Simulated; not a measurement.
## Time and memory for TaNO

```yaml
crystal:
  lattice:
    - [6.4931, -1.94545, 0.0]
    - [6.4931, 1.94545, 0.0]
    - [-2.01263, 0.0, 6.41719]
  atoms:
    - { symbol: Ta, position: [0.6024, 0.6024, 0.2063] }
    - { symbol: Ta, position: [0.3976, 0.3976, 0.7937] }
    - { symbol: Ta, position: [0.311, 0.311, 0.1942] }
    - { symbol: Ta, position: [0.689, 0.689, 0.8058] }
    - { symbol: "N", position: [0.7586, 0.7586, 0.1475] }
    - { symbol: "N", position: [0.2414, 0.2414, 0.8525] }
    - { symbol: "N", position: [0.4458, 0.4458, 0.1372] }
    - { symbol: "N", position: [0.5542, 0.5542, 0.8628] }
    - { symbol: O, position: [0.1347, 0.1347, 0.2109] }
    - { symbol: O, position: [0.8653, 0.8653, 0.7891] }
    - { symbol: O, position: [0.3586, 0.3586, 0.4931] }
    - { symbol: O, position: [0.6414, 0.6414, 0.5069] }
kpoints:
  mp_grid: { grid: [7, 7, 4] }
scf:
  occupations: { method: fermi_dirac, width: 0.02 }
hamiltonian:
  xc: pbe
  pseudopotentials: { kind: paw, frozen_core: stored }
output:
  forces: true
  stress: true
  populations: true
  efg: { quadrupole_moments_barn: { Ta: 3.17, "N": 0.02044, O: -0.02558 } }
```

```sh
dft run input.yaml --threads 1 --pin off --max-ram 3072MiB --backend cpu --events-out ev --progress --plain --runs-dir out
```

It runs on 1 thread of Intel Xeon Platinum 8488C (Sapphire Rapids) (x86_64; 16 cores open to the job, memory cap 3.0 GiB, no GPU), a shared host with a load of 0.5 a core.

Question: Estimate the wall time and the peak memory.

Answer: About 35 s of wall time (35 s of CPU time) and 0.73 GiB. The run holds 96 valence electrons in 60 bands, about 3183 plane waves a k-point and 60 irreducible k-points, and took 9 SCF iterations. Times on a shared host vary by tens of per cent.
